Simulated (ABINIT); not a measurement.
Crystal: CrB2.

```xyz
3
Lattice="2.9700 0.0000 0.0000 -1.4850 2.5721 0.0000 0.0000 0.0000 3.0700" Properties=species:S:1:pos:R:3 pbc="T T T"
Cr    0.0000    0.0000    0.0000
B     1.4850    0.8574    1.5350
B     0.0000    1.7147    1.5350
```

- Program: ABINIT 10.8.3 (patched build)
- Task: relaxation of cell and atoms
- Functional: PBE
- Dispersion: D3
- Potentials or basis: JTH PAW PBE v2.0
- Cutoff: 626 eV
- k mesh: 6 × 6 × 5
- Occupations: fermi-dirac, width 0.05 eV
- Spin: collinear spin, ferromagnetic start
- Starting moments: [3.0, 0.0, 0.0] μB

At the start: pressure -10.5 GPa; volume 7.82 Å³/atom.

Question: How do energy, volume and symmetry change on relaxing?

Answer: Over 6 steps the energy falls by 11.2 meV/atom and the volume is 7.50 Å³/atom (-4.1 %); space group P6/mmm (No. 191, to 0.05 Å); moment 1.27 μB per cell.

The path:
| step | energy change (eV) | largest force (eV/Å) | pressure (GPa) | volume (Å³) |
| --- | --- | --- | --- | --- |
| 1 | 0.0000 | 0.0000 | -10.54 | 23.45 |
| 2 | -0.0310 | 0.0000 | -2.26 | 22.70 |
| 3 | -0.0333 | 0.0000 | 0.20 | 22.49 |
| 4 | -0.0336 | 0.0000 | 0.26 | 22.48 |
| 5 | -0.0337 | 0.0000 | 0.04 | 22.49 |
| 6 | -0.0337 | 0.0000 | 0.00 | 22.50 |

Final structure:
```
CELL_PARAMETERS angstrom
2.93962 0.00000 0.00000
-1.46981 2.54578 0.00000
0.00000 0.00000 3.00599
ATOMIC_POSITIONS crystal
Cr 0.00000 0.00000 0.00000
B 0.66667 0.33333 0.50000
B 0.33333 0.66667 0.50000
```

Caveat: the k mesh is coarse (spacing up to 0.41 Å⁻¹), so the values aren't converged; a cell with one magnetic atom can't hold antiferromagnetic order, which such compounds often take; pairwise dispersion overbinds metals, which lowers pressure and volume; the atomic spheres overlap.

Timing: a run of the PBE+D3 cell relaxation behind this (3 atoms in its input) took 2.7 min (wall time) on one thread of Arm Neoverse V2. Command: `abinit run.abi > log 2>&1`. The host was shared with other jobs.
